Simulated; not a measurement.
Runs of the program on La3AlN. It takes space group Pm-3m (No. 221, cubic). The conventional cell has a = 5.098 Å, b = 5.098 Å, c = 5.098 Å, α = 90.00°, β = 90.00°, γ = 90.00°. La (site symmetry 4/mmm) has 2 N at 2.55 Å as nearest neighbours. Al (site symmetry m-3m) has 12 La at 3.60 Å as nearest neighbours. N (site symmetry m-3m) is surrounded by 6 La at 2.55 Å. The cell comes from a database or a generator and needn't be the stable form of this composition.

```tsv
task	level	U	cell	k mesh	cutoff (eV)	hubbard projectors	double counting	points for each segment of the path	gap on the mesh (eV)	pressure (GPa)	relaxed volume (Å³/atom)
relaxation of cell and atoms	r2SCAN	-	relaxed	5 × 5 × 5	500	-	-	-	none	0.0	26.57
projected density of states	PBEsol+U	La f U = 3 eV	as given	5 × 5 × 5	420	ortho-atomic (the default)	fll (the default)	-	none	(b)	-
projected density of states	PBEsol+U	La f U = 2 eV	as given	5 × 5 × 5	420	ortho-atomic (the default)	fll (the default)	-	none	-1.9	-
projected density of states	PBEsol+U	La f U = 6 eV	as given	5 × 5 × 5	420	ortho-atomic (the default)	fll (the default)	-	none	-0.5	-
band structure	LDA	-	as given	5 × 5 × 5	420	-	-	14	none	-4.3	-
band structure	HSE06	-	as given	4 × 4 × 4	420	-	-	4	none	-	-
projected density of states	PBEsol+U	La f U = 1 eV	as given	5 × 5 × 5	420	ortho-atomic (the default)	fll (the default)	-	none	-2.2	-
band structure	r2SCAN	-	as given	5 × 5 × 5	500	-	-	14	none	0.2	-
projected density of states	PBEsol+U	La f U = 5 eV	as given	5 × 5 × 5	420	ortho-atomic (the default)	fll (the default)	-	none	(a)	-
projected density of states	PBEsol+U	La f U = 8 eV	as given	5 × 5 × 5	420	ortho-atomic (the default)	fll (the default)	-	none	0.0	-
projected density of states	PBEsol+U	La f U = 4 eV	as given	5 × 5 × 5	420	ortho-atomic (the default)	fll (the default)	-	none	-1.1	-
relaxation of cell and atoms	PBEsol	-	relaxed	5 × 5 × 5	420	-	-	-	none	0.0	25.45
```

Alike in all rows: potentials or basis built-in PAW; no spin polarisation; smearing fermi-dirac 0.05 eV.

Problem. Fill in the values left out.

Solution. (a) -0.8; (b) -1.5.

Caveats: the PAW data sets come from PBE, with cores solved anew for the run's functional, which leaves a small shift of forces and pressure; the magnetic or orbital state may not be the lowest (some runs); U without spin polarisation on a metal has little footing (some runs); the density of states is complete only up to the lowest level of the last band computed (some runs); the plane-wave basis is chosen anew once the cell has moved, so the energies of steps on either side of that aren't comparable (some runs).

A k mesh can miss the band edges, and the runs leave out spin-orbit coupling on La.

A gap of «none» marks a metal or a gap under the smearing width.

Not every run made on this cell is shown here.

Cost: 12 timed runs behind this (inputs of 5 atoms) needed 3.3 to 74 s of wall time each (median 3.6 s), on 1 to 2 threads of various AMD EPYC, Arm Neoverse and Intel Xeon processors, plus one NVIDIA H100 GPU for one of the runs. Among them: LDA band structure, 13 s on 2 threads; r2SCAN band structure, 17 s on 2 threads; r2SCAN cell relaxation, 18 s on 2 threads; PBEsol cell relaxation, 18 s on one thread; HSE06 band structure, 74 s on one NVIDIA H100 GPU, with 2 threads. Each time covers all that its run computed. The hosts were shared, and the program was a development build.
